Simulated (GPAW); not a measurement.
Crystal: VS2.

```
CELL_PARAMETERS angstrom
3.26967 0.00000 0.00000
-1.63483 2.83161 0.00000
0.00000 0.00000 5.93307
ATOMIC_POSITIONS crystal
V 0.00000 0.00000 0.00000
S 0.33333 0.66667 0.23938
S 0.66667 0.33333 0.76062
```

The cell is a database's computed one.

| Item | Value |
| --- | --- |
| Program | GPAW 26.7.0 |
| Task | relaxation of cell and atoms |
| Functional | PBE |
| Dispersion | D3 |
| Potentials or basis | GPAW PAW data sets (gpaw-data 1.2.1) |
| Cutoff | 600 eV |
| Basis | pw |
| k mesh | 6 × 6 × 3 |
| Occupations | fermi-dirac, width 0.05 eV |
| Spin | collinear spin, ferromagnetic start |
| Starting moments | [2.0, 0.0, 0.0] μB |

At the start: pressure -1.7 GPa; volume 18.31 Å³/atom.

Question: How do energy, volume and symmetry change on relaxing?

Answer: Over 13 steps the energy falls by 18.7 meV/atom and the volume is 17.02 Å³/atom (-7.1 %); space group P-3m1 (No. 164, to 0.05 Å); moment 0.47 μB per cell.

The path:
```tsv
step	energy change (eV)	largest force (eV/Å)	pressure (GPa)	volume (Å³)
1	0.0000	0.3276	-1.73	54.93
2	-0.0078	0.2758	-1.84	54.78
3	-0.0471	0.3124	-2.24	52.58
4	-0.0514	0.1562	-1.64	52.67
5	-0.0542	0.0173	-0.72	52.37
6	-0.0549	0.0328	-0.13	52.01
7	-0.0550	0.0258	-0.05	51.90
8	-0.0550	0.0180	-0.04	51.85
9	-0.0552	0.0022	-0.03	51.72
10	-0.0554	0.0165	-0.01	51.51
11	-0.0558	0.0306	0.01	51.21
12	-0.0560	0.0244	0.01	51.03
13	-0.0561	0.0085	0.00	51.05
```

Final structure:
```cif
data_structure
_symmetry_space_group_name_H-M 'P 1'
_symmetry_Int_Tables_number 1
_cell_length_a 3.1721
_cell_length_b 3.1721
_cell_length_c 5.8585
_cell_angle_alpha 90.000
_cell_angle_beta 90.000
_cell_angle_gamma 120.000
_cell_volume 51.05
loop_
_atom_site_label
_atom_site_type_symbol
_atom_site_fract_x
_atom_site_fract_y
_atom_site_fract_z
_atom_site_occupancy
V1 V 0.00000 0.00000 0.00000 1
S1 S 0.33333 0.66667 0.25186 1
S2 S 0.66667 0.33333 0.74814 1
```

Caveat: the k mesh is coarse (spacing up to 0.37 Å⁻¹), so the values aren't converged; each step starts from the last one's moments, so a moment once lost doesn't come back; the real-space grid changes only in steps as the cell moves.

Time and hardware: the PBE+D3 cell relaxation behind this (3 atoms in its input) took 4.6 min on one thread of AMD EPYC 7B13 (Zen 3). The host was shared, so the time is rough.
